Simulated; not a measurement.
# Se: substituted relatives, part 2 of 4

Aim: put other elements on the sites of Se (Se → Te; Se → Br), relax each crystal within the symmetry of the start, and see how size, gap and stability follow.

DFT PBE, scalar-relativistic, plane waves, PAW. The steps go on from the part before.

## (4) A loose first relaxation (Te)

File input.yaml:

```yaml
crystal:
  lattice:
    - [4.969846077, 0.0, 0.0]
    - [-2.4849230385, 4.3040129556, 0.0]
    - [0.0, 0.0, 5.5386106213]
  atoms:
    - { symbol: Te, position: [0.2185979062, 0.0, 0.3333333333] }
    - { symbol: Te, position: [0.0, 0.2185979062, 0.6666666667] }
    - { symbol: Te, position: [0.7814020938, 0.7814020938, 0.0] }
basis:
  ecutwfc: 420
kpoints:
  mp_grid: { grid: [6, 6, 4] }
hamiltonian:
  xc: pbe
scf:
  occupations: { method: gaussian, width: 0.1 }
output:
  forces: true
  stress: true
  eigenvalues: true
relax:
  adjacent_minimum: "off"
  f_tol: 0.05
  max_steps: 60
  cell: { stress_tol: 0.5 }
```

Launch:

```bash
dft run input.yaml --threads 1 --pin off --max-ram 2560MiB --backend cpu --events-out ev --progress --plain --runs-dir out
```

What it wrote:

```text
Warning: RAYON_NUM_THREADS=1 ignored (pool sized by the plan → 1); use --threads N
Engine: dft, aarch64-unknown-linux-gnu
Pseudopotentials: kind: paw
Pseudopotential: Te, paw, valence charge 16, recommended cutoff 420 eV (normal), Te.paw
Functional definition: PBE
  parameter kappa = 0.804
  parameter beta = 0.06672455060314922
  exchange = pbe_x(kappa = kappa, mu = beta*pi^2/3)
  correlation = pbe_c(beta = beta)
Crystal: 3 atoms, lattice volume = 118.472 Å³
Basis set: ecut = 420 eV, 2329 PW (Γ), exchange–correlation on 72×72×80 points (8 copies of the dense FFT grid, shifted against one another)
Bands: 29, of which v1, the nominal top of the filled ones, is band 24 counted from 1 (23 counted from 0)
Symmetry: 6 space group operations
Space group: P3121 (ITA 152), of the structure as read, at distance tolerance 4.9e-5 Å
k-points: 24 of 144 (time reversal used)
Non-local potential: Te, projectors of the file, l = 0: 2, l = 1: 2, l = 2: 2, l = 3: 2
PAW form: soft (Blöchl's): semilocal exchange-correlation on the pseudo side does not see the compensation charge
PAW one-centre angular grid: Te, 590 points (default); XC on 64 Gauss nodes
Initial density: superposition of atomic densities (neutral atoms: chi_scale 0, normalization atom), corrected by the library's trained network
Initial wavefunctions: pseudopotential atomic-orbital guess
Functional: x = pbe(κ = 0.804, μ = 0.2195149727645171), c = pbe(β = 0.06672455060314922)
SCF iter   1: F=—  HF=-20939.391303 eV  |F-HF|=—  |Δ(HF+E_count)|=         —  Δρ=1.14e-3  dr2=9.64e-4  ethr=1.77e-3  ⟨swp⟩=6.8  Hψ=3175  notcnv=0
preconditioner: auto → Resta (q_TF=auto, 2.347 Å⁻¹)  ε∞=3.6  [insulator: Δε(μ)=0.960 eV  Ē_g=8.951 eV  σ=0.100 eV  W_gap=1.00  n_scr=22 (ndim 8)  ℏωp=14.5 eV  f_vac=0.098  D(μ)=0.00/eV (n_scr^D=0)  ε∞_Penn≈3.6]
SCF iter   2: F=—  HF=-20939.391917 eV  |F-HF|=—  |Δ(HF+E_count)|=   6.14e-4  Δρ=7.46e-4  dr2=6.92e-4  ethr=2.01e-6  ⟨swp⟩=2.9  Hψ=1514  notcnv=0
SCF iter   3: F=—  HF=-20939.392149 eV  |F-HF|=—  |Δ(HF+E_count)|=   2.32e-4  Δρ=3.85e-4  dr2=1.79e-4  ethr=1.44e-6  ⟨swp⟩=3.0  Hψ=1255  notcnv=0
SCF iter   4: F=—  HF=-20939.392347 eV  |F-HF|=—  |Δ(HF+E_count)|=   1.98e-4  Δρ=1.03e-4  dr2=1.08e-5  ethr=3.72e-7  ⟨swp⟩=2.0  Hψ=1244  notcnv=0
SCF iter   5: F=—  HF=-20939.392349 eV  |F-HF|=—  |Δ(HF+E_count)|=   2.27e-6  Δρ=5.91e-5  dr2=4.34e-6  ethr=2.25e-8  ⟨swp⟩=3.0  Hψ=1330  notcnv=0
SCF iter   6: F=-20939.392347 eV  HF=-20939.392347 eV  |F-HF|=3.02e-8  |Δ(HF+E_count)|=   1.56e-6  Δρ=1.03e-5  dr2=9.47e-8  ethr=2.08e-10  ⟨swp⟩=9.3  Hψ=4005  notcnv=0
SCF 1 converged in 6 iterations: F = -20939.392347 eV  dr2 = 9.47e-8
relax step   1: F+E_penalty+E_count = -20939.39234726 eV  Δ(F+E_penalty+E_count) = +0.000e0 eV  max|allowed force component| = 1.996e0 eV/Å  Δτ_max = 0.0000 Å  P = +5.903 GPa  Ω = 118.472 Å³  (6 SCF iters, dr2 threshold 1.00e-7 eV, accepted)
Crystal: 3 atoms, lattice volume = 124.425 Å³
Basis set: ecut = 420 eV, 2461 PW (Γ), exchange–correlation on 72×72×80 points (8 copies of the dense FFT grid, shifted against one another)
Initial density: handed on by an earlier stage of this run
Initial wavefunctions: those handed on with the density
iter 1 solved again at ethr=1.36e-4 eV; its pass at ethr=3.10e-3 eV (dr2=6.52e-2 eV) is discarded
SCF iter   1: F=—  HF=-20939.671236 eV  |F-HF|=—  |Δ(HF+E_count)|=         —  Δρ=7.88e-3  dr2=6.30e-2  ethr=1.36e-4  ⟨swp⟩=2.0  Hψ=3889  notcnv=0
preconditioner: auto → Resta (q_TF=auto, 2.328 Å⁻¹)  ε∞=4.0  [insulator: Δε(μ)=0.244 eV  Ē_g=8.128 eV  σ=0.100 eV  W_gap=0.91  n_scr=22 (ndim 8)  ℏωp=14.1 eV  f_vac=0.090  D(μ)=0.09/eV (n_scr^D=0)  ε∞_Penn≈4.0]
SCF iter   2: F=—  HF=-20939.666863 eV  |F-HF|=—  |Δ(HF+E_count)|=   4.37e-3  Δρ=4.48e-3  dr2=2.10e-2  ethr=1.31e-4  ⟨swp⟩=1.0  Hψ=696  notcnv=0
SCF iter   3: F=—  HF=-20939.666348 eV  |F-HF|=—  |Δ(HF+E_count)|=   5.14e-4  Δρ=5.28e-4  dr2=4.26e-4  ethr=4.38e-5  ⟨swp⟩=2.0  Hψ=912  notcnv=0
SCF iter   4: F=—  HF=-20939.666606 eV  |F-HF|=—  |Δ(HF+E_count)|=   2.58e-4  Δρ=2.19e-4  dr2=6.42e-5  ethr=8.88e-7  ⟨swp⟩=2.0  Hψ=912  notcnv=0
SCF iter   5: F=—  HF=-20939.666714 eV  |F-HF|=—  |Δ(HF+E_count)|=   1.08e-4  Δρ=4.01e-5  dr2=2.82e-6  ethr=1.34e-7  ⟨swp⟩=2.0  Hψ=914  notcnv=0
SCF iter   6: F=-20939.666723 eV  HF=-20939.666723 eV  |F-HF|=2.56e-7  |Δ(HF+E_count)|=   8.65e-6  Δρ=8.51e-6  dr2=1.04e-7  ethr=6.25e-10  ⟨swp⟩=8.8  Hψ=3275  notcnv=0
SCF 2 converged in 6 iterations: F = -20939.666723 eV  dr2 = 1.04e-7
relax step   2: F+E_penalty+E_count = -20939.66672286 eV  Δ(F+E_penalty+E_count) = -2.744e-1 eV  max|allowed force component| = 6.185e-1 eV/Å  Δτ_max = 0.1950 Å  P = -3.122 GPa  Ω = 124.425 Å³  energy of the carried Pulay correction = -7.893e-4 eV  (6 SCF iters, dr2 threshold 3.00e-7 eV, accepted)
Crystal: 3 atoms, lattice volume = 116.225 Å³
Basis set: ecut = 420 eV, 2257 PW (Γ), exchange–correlation on 72×72×80 points (8 copies of the dense FFT grid, shifted against one another)
iter 1 solved again at ethr=7.18e-6 eV; its pass at ethr=3.10e-3 eV (dr2=3.45e-3 eV) is discarded
SCF iter   1: F=—  HF=-20939.814217 eV  |F-HF|=—  |Δ(HF+E_count)|=         —  Δρ=1.85e-3  dr2=3.60e-3  ethr=7.18e-6  ⟨swp⟩=2.2  Hψ=4287  notcnv=0
preconditioner: auto → Resta (q_TF=auto, 2.354 Å⁻¹)  ε∞=4.0  [insulator: Δε(μ)=0.401 eV  Ē_g=8.386 eV  σ=0.100 eV  W_gap=1.00  n_scr=22 (ndim 8)  ℏωp=14.6 eV  f_vac=0.055  D(μ)=0.01/eV (n_scr^D=0)  ε∞_Penn≈4.0]
SCF iter   2: F=—  HF=-20939.813894 eV  |F-HF|=—  |Δ(HF+E_count)|=   3.23e-4  Δρ=1.07e-3  dr2=1.28e-3  ethr=7.18e-6  ⟨swp⟩=1.0  Hψ=696  notcnv=0
SCF iter   3: F=—  HF=-20939.813862 eV  |F-HF|=—  |Δ(HF+E_count)|=   3.13e-5  Δρ=1.31e-4  dr2=2.39e-5  ethr=2.66e-6  ⟨swp⟩=2.0  Hψ=908  notcnv=0
SCF iter   4: F=—  HF=-20939.813885 eV  |F-HF|=—  |Δ(HF+E_count)|=   2.25e-5  Δρ=4.24e-5  dr2=2.82e-6  ethr=4.98e-8  ⟨swp⟩=2.2  Hψ=976  notcnv=0
SCF iter   5: F=-20939.813889 eV  HF=-20939.813889 eV  |F-HF|=2.62e-7  |Δ(HF+E_count)|=   3.99e-6  Δρ=1.22e-5  dr2=1.94e-7  ethr=6.25e-10  ⟨swp⟩=5.3  Hψ=3456  notcnv=0
SCF 3 converged in 5 iterations: F = -20939.813889 eV  dr2 = 1.94e-7
relax step   3: F+E_penalty+E_count = -20939.81388918 eV  Δ(F+E_penalty+E_count) = -1.472e-1 eV  max|allowed force component| = 1.662e-1 eV/Å  Δτ_max = 0.0112 Å  P = -1.181 GPa  Ω = 116.225 Å³  energy of the carried Pulay correction = +3.134e-4 eV  (5 SCF iters, dr2 threshold 3.00e-7 eV, accepted)
Crystal: 3 atoms, lattice volume = 107.831 Å³
Basis set: ecut = 420 eV, 2125 PW (Γ), exchange–correlation on 72×72×80 points (8 copies of the dense FFT grid, shifted against one another)
iter 1 solved again at ethr=6.77e-6 eV; its pass at ethr=3.10e-3 eV (dr2=3.25e-3 eV) is discarded
SCF iter   1: F=—  HF=-20939.856912 eV  |F-HF|=—  |Δ(HF+E_count)|=         —  Δρ=1.98e-3  dr2=3.64e-3  ethr=6.77e-6  ⟨swp⟩=2.0  Hψ=4248  notcnv=0
preconditioner: auto → Resta (q_TF=auto, 2.384 Å⁻¹)  ε∞=4.1  [insulator: Δε(μ)=0.498 eV  Ē_g=8.575 eV  σ=0.100 eV  W_gap=1.00  n_scr=22 (ndim 8)  ℏωp=15.2 eV  f_vac=0.037  D(μ)=0.00/eV (n_scr^D=0)  ε∞_Penn≈4.1]
SCF iter   2: F=—  HF=-20939.856695 eV  |F-HF|=—  |Δ(HF+E_count)|=   2.17e-4  Δρ=1.15e-3  dr2=1.32e-3  ethr=6.77e-6  ⟨swp⟩=1.0  Hψ=696  notcnv=0
SCF iter   3: F=—  HF=-20939.856706 eV  |F-HF|=—  |Δ(HF+E_count)|=   1.05e-5  Δρ=1.38e-4  dr2=2.10e-5  ethr=2.74e-6  ⟨swp⟩=2.0  Hψ=909  notcnv=0
SCF iter   4: F=—  HF=-20939.856724 eV  |F-HF|=—  |Δ(HF+E_count)|=   1.77e-5  Δρ=3.85e-5  dr2=2.65e-6  ethr=4.38e-8  ⟨swp⟩=2.0  Hψ=925  notcnv=0
SCF iter   5: F=-20939.856725 eV  HF=-20939.856725 eV  |F-HF|=7.44e-8  |Δ(HF+E_count)|=   1.09e-6  Δρ=1.27e-5  dr2=2.28e-7  ethr=6.25e-10  ⟨swp⟩=5.8  Hψ=3585  notcnv=0
SCF 4 converged in 5 iterations: F = -20939.856725 eV  dr2 = 2.28e-7
relax step   4: F+E_penalty+E_count = -20939.85672467 eV  Δ(F+E_penalty+E_count) = -4.284e-2 eV  max|allowed force component| = 1.739e-1 eV/Å  Δτ_max = 0.0154 Å  P = +0.725 GPa  Ω = 107.831 Å³  energy of the carried Pulay correction = +1.567e-3 eV  (5 SCF iters, dr2 threshold 3.00e-7 eV, accepted)
Crystal: 3 atoms, lattice volume = 109.258 Å³
Basis set: ecut = 420 eV, 2187 PW (Γ), exchange–correlation on 72×72×80 points (8 copies of the dense FFT grid, shifted against one another)
iter 1 solved again at ethr=7.27e-6 eV; its pass at ethr=3.10e-3 eV (dr2=3.49e-3 eV) is discarded
SCF iter   1: F=—  HF=-20939.854335 eV  |F-HF|=—  |Δ(HF+E_count)|=         —  Δρ=1.83e-3  dr2=3.64e-3  ethr=7.27e-6  ⟨swp⟩=2.0  Hψ=4288  notcnv=0
preconditioner: auto → Resta (q_TF=auto, 2.379 Å⁻¹)  ε∞=4.1  [insulator: Δε(μ)=0.164 eV  Ē_g=8.504 eV  σ=0.100 eV  W_gap=0.74  n_scr=22 (ndim 8)  ℏωp=15.1 eV  f_vac=0.039  D(μ)=0.22/eV (n_scr^D=0)  ε∞_Penn≈4.1]
SCF iter   2: F=—  HF=-20939.854161 eV  |F-HF|=—  |Δ(HF+E_count)|=   1.74e-4  Δρ=1.07e-3  dr2=1.37e-3  ethr=7.27e-6  ⟨swp⟩=1.0  Hψ=696  notcnv=0
SCF iter   3: F=—  HF=-20939.854187 eV  |F-HF|=—  |Δ(HF+E_count)|=   2.65e-5  Δρ=1.45e-4  dr2=2.69e-5  ethr=2.85e-6  ⟨swp⟩=2.0  Hψ=912  notcnv=0
SCF iter   4: F=—  HF=-20939.854198 eV  |F-HF|=—  |Δ(HF+E_count)|=   1.11e-5  Δρ=4.98e-5  dr2=3.39e-6  ethr=5.60e-8  ⟨swp⟩=2.4  Hψ=1029  notcnv=0
SCF iter   5: F=-20939.854203 eV  HF=-20939.854203 eV  |F-HF|=2.62e-7  |Δ(HF+E_count)|=   4.43e-6  Δρ=1.15e-5  dr2=1.63e-7  ethr=6.25e-10  ⟨swp⟩=5.6  Hψ=3548  notcnv=0
SCF 5 converged in 5 iterations: F = -20939.854203 eV  dr2 = 1.63e-7
relax step   5: F+E_penalty+E_count = -20939.85420315 eV  Δ(F+E_penalty+E_count) = +2.522e-3 eV  max|allowed force component| = 1.252e-1 eV/Å  Δτ_max = 0.0140 Å  P = -0.335 GPa  Ω = 109.258 Å³  energy of the carried Pulay correction = +1.344e-3 eV  (5 SCF iters, dr2 threshold 3.00e-7 eV, rejected (line search))
Crystal: 3 atoms, lattice volume = 107.523 Å³
iter 1 solved again at ethr=1.94e-6 eV; its pass at ethr=3.10e-3 eV (dr2=9.31e-4 eV) is discarded
SCF iter   1: F=—  HF=-20939.867164 eV  |F-HF|=—  |Δ(HF+E_count)|=         —  Δρ=1.13e-3  dr2=1.07e-3  ethr=1.94e-6  ⟨swp⟩=2.7  Hψ=4174  notcnv=0
preconditioner: auto → Resta (q_TF=auto, 2.385 Å⁻¹)  ε∞=4.2  [insulator: Δε(μ)=0.305 eV  Ē_g=8.544 eV  σ=0.100 eV  W_gap=0.97  n_scr=22 (ndim 8)  ℏωp=15.2 eV  f_vac=0.034  D(μ)=0.04/eV (n_scr^D=0)  ε∞_Penn≈4.2]
SCF iter   2: F=—  HF=-20939.867140 eV  |F-HF|=—  |Δ(HF+E_count)|=   2.46e-5  Δρ=6.54e-4  dr2=3.96e-4  ethr=1.94e-6  ⟨swp⟩=1.0  Hψ=696  notcnv=0
SCF iter   3: F=—  HF=-20939.867163 eV  |F-HF|=—  |Δ(HF+E_count)|=   2.30e-5  Δρ=8.01e-5  dr2=7.99e-6  ethr=8.26e-7  ⟨swp⟩=2.0  Hψ=911  notcnv=0
SCF iter   4: F=—  HF=-20939.867167 eV  |F-HF|=—  |Δ(HF+E_count)|=   4.11e-6  Δρ=2.25e-5  dr2=7.38e-7  ethr=1.67e-8  ⟨swp⟩=2.0  Hψ=895  notcnv=0
SCF iter   5: F=—  HF=-20939.867166 eV  |F-HF|=—  |Δ(HF+E_count)|=   1.20e-6  Δρ=6.78e-6  dr2=5.58e-8  ethr=1.54e-9  ⟨swp⟩=2.4  Hψ=1280  notcnv=0
SCF iter   6: F=—  HF=-20939.867166 eV  |F-HF|=—  |Δ(HF+E_count)|=   1.01e-7  Δρ=2.26e-6  dr2=5.10e-9  ethr=1.16e-10  ⟨swp⟩=3.0  Hψ=1304  notcnv=0
SCF iter   7: F=-20939.867166 eV  HF=-20939.867166 eV  |F-HF|=7.64e-11  |Δ(HF+E_count)|=   1.20e-8  Δρ=4.36e-7  dr2=2.37e-10  ethr=6.25e-12  ⟨swp⟩=5.4  Hψ=2407  notcnv=0
SCF 6 converged in 7 iterations: F = -20939.867166 eV  dr2 = 2.37e-10
relax step   6: F+E_penalty+E_count = -20939.86716582 eV  Δ(F+E_penalty+E_count) = -1.044e-2 eV  max|allowed force component| = 1.044e-1 eV/Å  Δτ_max = 0.0088 Å  P = +0.182 GPa  Ω = 107.523 Å³  energy of the carried Pulay correction = +1.616e-3 eV  (7 SCF iters, accepted)
Crystal: 3 atoms, lattice volume = 105.954 Å³
Basis set: ecut = 420 eV, 2101 PW (Γ), exchange–correlation on 72×72×80 points (8 copies of the dense FFT grid, shifted against one another)
iter 1 solved again at ethr=1.64e-6 eV; its pass at ethr=3.10e-3 eV (dr2=7.86e-4 eV) is discarded
SCF iter   1: F=—  HF=-20939.871246 eV  |F-HF|=—  |Δ(HF+E_count)|=         —  Δρ=1.11e-3  dr2=8.11e-4  ethr=1.64e-6  ⟨swp⟩=2.6  Hψ=4023  notcnv=0
preconditioner: auto → Resta (q_TF=auto, 2.391 Å⁻¹)  ε∞=4.2  [insulator: Δε(μ)=0.255 eV  Ē_g=8.523 eV  σ=0.100 eV  W_gap=0.92  n_scr=22 (ndim 8)  ℏωp=15.3 eV  f_vac=0.031  D(μ)=0.09/eV (n_scr^D=0)  ε∞_Penn≈4.2]
SCF iter   2: F=—  HF=-20939.871196 eV  |F-HF|=—  |Δ(HF+E_count)|=   5.04e-5  Δρ=6.27e-4  dr2=2.61e-4  ethr=1.64e-6  ⟨swp⟩=1.0  Hψ=696  notcnv=0
SCF iter   3: F=—  HF=-20939.871193 eV  |F-HF|=—  |Δ(HF+E_count)|=   2.94e-6  Δρ=6.09e-5  dr2=3.40e-6  ethr=5.44e-7  ⟨swp⟩=2.0  Hψ=912  notcnv=0
SCF iter   4: F=—  HF=-20939.871194 eV  |F-HF|=—  |Δ(HF+E_count)|=   9.29e-7  Δρ=2.42e-5  dr2=5.62e-7  ethr=6.25e-10  ⟨swp⟩=7.8  Hψ=3470  notcnv=0
SCF iter   5: F=-20939.871194 eV  HF=-20939.871194 eV  |F-HF|=1.49e-8  |Δ(HF+E_count)|=   4.24e-7  Δρ=3.43e-6  dr2=1.33e-8  ethr=6.25e-10  ⟨swp⟩=6.0  Hψ=2646  notcnv=0
SCF 7 converged in 5 iterations: F = -20939.871194 eV  dr2 = 1.33e-8
relax step   7: F+E_penalty+E_count = -20939.87119418 eV  Δ(F+E_penalty+E_count) = -4.028e-3 eV  max|allowed force component| = 5.490e-3 eV/Å  Δτ_max = 0.0325 Å  P = -0.041 GPa  Ω = 105.954 Å³  energy of the carried Pulay correction = +1.868e-3 eV  (5 SCF iters, dr2 threshold 3.00e-7 eV, accepted)
Basis set: ecut = 420 eV, 2101 PW (Γ), exchange–correlation on 64×64×80 points (8 copies of the dense FFT grid, shifted against one another)
Initial wavefunctions: pseudopotential atomic-orbital guess (no wavefunctions were taken with the density)
iter 1 solved again at ethr=3.79e-7 eV; its pass at ethr=3.10e-3 eV (dr2=1.82e-4 eV) is discarded
SCF iter   1: F=—  HF=-20939.869408 eV  |F-HF|=—  |Δ(HF+E_count)|=         —  Δρ=2.20e-4  dr2=2.09e-6  ethr=3.79e-7  ⟨swp⟩=3.0  Hψ=4882  notcnv=0
preconditioner: auto → Resta (q_TF=auto, 2.391 Å⁻¹)  ε∞=4.2  [insulator: Δε(μ)=0.256 eV  Ē_g=8.525 eV  σ=0.100 eV  W_gap=0.93  n_scr=22 (ndim 8)  ℏωp=15.3 eV  f_vac=0.031  D(μ)=0.09/eV (n_scr^D=0)  ε∞_Penn≈4.2]
SCF iter   2: F=—  HF=-20939.870002 eV  |F-HF|=—  |Δ(HF+E_count)|=   5.94e-4  Δρ=1.12e-4  dr2=5.42e-7  ethr=4.35e-9  ⟨swp⟩=3.0  Hψ=1298  notcnv=0
SCF iter   3: F=—  HF=-20939.870202 eV  |F-HF|=—  |Δ(HF+E_count)|=   2.00e-4  Δρ=1.24e-5  dr2=1.23e-8  ethr=1.13e-9  ⟨swp⟩=2.0  Hψ=912  notcnv=0
SCF iter   4: F=-20939.870204 eV  HF=-20939.870204 eV  |F-HF|=8.78e-9  |Δ(HF+E_count)|=   2.16e-6  Δρ=9.72e-7  dr2=3.54e-10  ethr=6.25e-12  ⟨swp⟩=6.9  Hψ=3222  notcnv=0
SCF 8 converged in 4 iterations: F = -20939.870204 eV  dr2 = 3.54e-10
relax step   8: F+E_penalty+E_count = -20939.87020401 eV  Δ(F+E_penalty+E_count) = +9.902e-4 eV  max|allowed force component| = 5.539e-3 eV/Å  Δτ_max = 0.0000 Å  P = -0.051 GPa  Ω = 105.954 Å³  stress off target by 6.40e-2 GPa  SCF on the basis re-selected at this cell (its energy is not comparable with the rows above)  (4 SCF iters)
basis re-selected at this cell: Δ(F+E_penalty+E_count) = +9.902e-4 eV, ΔP = -0.011 GPa vs the last step (what re-selecting the basis moved, of the pressure what is left beyond the Pulay correction that the steps carried, after the strain that the cell walked since its last selection, with what the two solves' SCF thresholds leave and, on support functions, any second-order correction that the steps lacked; it is no measure of the basis error at this ecutwfc). The dense FFT grid was sized anew with the basis: this SCF ran on 32×32×40 points, the steps before it on 36×36×40, so part of this shift can come from that change (see relax.cell in the input reference). This SCF's stress stands 6.40e-2 GPa from its target on what of the cell is left free (relax.cell.stress_tol is 5.00e-1 GPa) and its largest allowed force component is 5.54e-3 eV/Å (relax.f_tol is 5.00e-2 eV/Å): within both
SCF converged after 4 iterations
Free energy (F): -20939.870204 eV
Harris-Foulkes:  -20939.870204 eV  (|F-HF|=8.78e-9)
Internal energy: -20939.869777 eV  (E = F + TS)
E sigma→0 (E₀):  -20939.869990 eV
Entropy (-TS):   -0.000427 eV (-0.142 meV/atom)
Fermi energy:    8.285343 eV
--- Per-component energies (eV) ---
  E_band       = -822.466135
  E_kinetic    = 538.949145
  E_local      = -3937.479300  (includes V_loc(G=0)·N_el)
  E_nonlocal   = -931.365465
  E_hartree    = 2478.070917
  E_xc         = -371.577363
  E_vxc        = -310.500586  (∫ρ·V_xc dr)
  E_paw        = -13985.922973  (= ΣΔE_a)
  E_vpaw       = -1138.211980  (= ΣTr[D̂ρ^β])
  E_aug_tail   = -0.000575  (compensation charges beyond the density's cutoff)
  E_ewald      = -4730.544163
  E_smearing   = -0.000427  (= −TS)
  E_closure    = -0.000000  (closes the sum)
  Σ components = -20939.870204   (vs F -20939.870204, Δ=0.00e0)
--- Forces (eV/Å), atoms counted from 1 ---
  atom   1  Te    -0.00553901     0.00000000     0.00000000
  atom   2  Te     0.00276950    -0.00479692     0.00000000
  atom   3  Te     0.00276950     0.00479692    -0.00000000
  max |Σ_I F_I| component: 5.78e-18 eV/Å
--- Stress (GPa, compression-positive) ---
       -0.044819       0.000000      -0.000000
        0.000000      -0.044819      -0.000000
       -0.000000      -0.000000      -0.064015
  P = ⅓ Tr σ = -0.0512 GPa (-0.512 kbar)
--- Band table (eV; the first three rows and the last of 24) ---
  k-point 0: bands = ["-29.1593", "-29.1593", "-29.1166", "-29.1136", "-29.1136", "-29.0496", "-28.9691", "-28.9663", "-28.9663", "-28.9362", "-28.9350", "-28.9350", "-28.9082", "-28.8855", "-28.8855", "-5.1846", "-2.0298", "-2.0298", "5.1791", "5.4265", "5.4265", "6.5576", "6.5576", "7.3817", "9.1663", "9.1663", "9.7011", "13.2516", "13.2516"]
  k-point 1: bands = ["-29.1747", "-29.1392", "-29.1194", "-29.1183", "-29.1026", "-29.0600", "-28.9693", "-28.9687", "-28.9633", "-28.9361", "-28.9358", "-28.9345", "-28.9035", "-28.8879", "-28.8856", "-4.9666", "-3.3098", "-0.7517", "4.8028", "5.3024", "5.6937", "6.7225", "6.7455", "7.3431", "8.8365", "8.9053", "9.2000", "12.7258", "13.7196"]
  k-point 2: bands = ["-29.1802", "-29.1246", "-29.1246", "-29.1214", "-29.0828", "-29.0828", "-28.9695", "-28.9695", "-28.9618", "-28.9368", "-28.9350", "-28.9350", "-28.8944", "-28.8944", "-28.8860", "-4.3258", "-4.3258", "-0.1226", "4.3988", "5.5638", "5.5638", "6.9039", "7.1381", "7.1381", "8.6471", "8.6471", "8.6791", "12.3864", "13.5143"]
  k-point 23: bands = ["-29.1793", "-29.1231", "-29.1231", "-29.1191", "-29.0817", "-29.0817", "-28.9705", "-28.9705", "-28.9600", "-28.9406", "-28.9331", "-28.9331", "-28.9042", "-28.9042", "-28.8724", "-3.4943", "-3.4943", "-1.8161", "3.2277", "3.3981", "3.3981", "7.2765", "8.1463", "8.1463", "8.4022", "9.5330", "9.5330", "14.0875", "14.7313"]
--- Relaxed structure (7 steps of the walk, 6 accepted, 1 SCFs on fresh bases) ---
  F+E_penalty+E_count = -20939.87020401 eV   max|allowed force component| = 5.539e-3 eV/Å   (the final SCF, on the basis selected at the relaxed cell)
  cell:  # Å, volume = 105.9537 Å³
    - [4.53467446626482, 0.0, -1.0393848230396969e-33]
    - [-2.26733723313241, 3.9271432856779755, -2.3783916437110164e-32]
    - [-1.1583352343917274e-33, -3.1275051328576636e-32, 5.949674051072817]
  atoms:
    - { symbol: Te, position: [0.26700631688921017, 4.232003176035672e-18, 0.3333333333333334] }
    - { symbol: Te, position: [2.7755575615628914e-17, 0.2670063168892102, 0.6666666666666669] }
    - { symbol: Te, position: [0.7329936831107899, 0.7329936831107899, 2.472732380587368e-34] }
```

It took 62 s on 1 thread of Arm Neoverse V1, shared host; peak memory 0.35 GiB.

Step by step:

| step | E - E(step 1) (eV/cell) | largest force component (eV/Å) | pressure (GPa) | volume (Å³) |
| --- | --- | --- | --- | --- |
| 1 | 0.0000 | 1.9961 | 5.90 | 118.47 |
| 2 | -0.2744 | 0.6185 | -3.12 | 124.43 |
| 3 | -0.4215 | 0.1662 | -1.18 | 116.23 |
| 4 | -0.4644 | 0.1739 | 0.72 | 107.83 |
| 5 | -0.4619 | 0.1252 | -0.34 | 109.26 |
| 6 | -0.4748 | 0.1044 | 0.18 | 107.52 |
| 7 | -0.4788 | 0.0055 | -0.04 | 105.95 |
| 8 | -0.4779 | 0.0055 | -0.05 | 105.95 |

Step 1 is the start. Step 8 repeats the geometry before it on a plane-wave basis chosen anew for that cell, so its energy need not be comparable with the rows above. Step 5 was tried and not accepted.

|  | before | after | change |
| --- | --- | --- | --- |
| a (Å) | 4.970 | 4.535 | -8.8 % |
| b (Å) | 4.970 | 4.535 | -8.8 % |
| c (Å) | 5.539 | 5.950 | +7.4 % |
| volume (Å³/atom) | 39.49 | 35.32 | -10.6 % |
| shortest distance (Å) | 2.636 | 2.886 | +9.5 % |
| space group (0.01 Å) | P3_121 | P3_121 | same |

Forces and stress were held to the start's 6 operations: a distortion of lower symmetry was not tested.

[end of part 2 of 4]
